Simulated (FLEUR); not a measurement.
TiAu:

```
Au Ti
1.0
     2.98648    0.00000    0.00000
    -1.49324    2.58636    0.00000
     0.00000    0.00000    4.55402
Au Ti
1 1
Direct
  0.33333 0.66667 0.50000
  0.00000 0.00000 0.00000
```

Measurements of this composition are mostly on another form, of space group No. 51.

Base run:

- Program: FLEUR MaX-R8.1 (later development tree)
- Functional: LDA
- Potentials or basis: all-electron
- Basis: FLAPW
- Kmax: 4.1 1/bohr
- k mesh: 8 × 8 × 5
- Occupations: fermi-dirac, width 0.05 eV
- Spin: collinear spin, ferromagnetic start
- Starting moments: [0.0, 1.001] μB
- Hubbard terms: Ti d U = 2 eV

Its results: band gap on the k mesh none (metal or under the smearing width); net moment 0.83 μB per cell; site moments Au +0.01; Ti +0.63 μB.

Task: The run is repeated on the same cell with these changes: hubbard terms from Ti d U = 2 eV to Ti d U = 6 eV. What comes out?

Result: Band gap on the k mesh none (metal or under the smearing width); net moment 1.49 μB per cell; site moments Au -0.00; Ti +1.19 μB.

Caveats: the U is typed as a test and isn't derived for this compound.

Timing: of two timed runs behind this (inputs of 2 atoms), the shorter needed 89 s of wall time and the longer 2.1 min, on one thread of Arm Neoverse V2. Launch command: `inpgen -f crystal.txt -profile fastHighL; fleur_MPI; fleur_MPI (dos)`. The hosts were shared, so the times are rough.
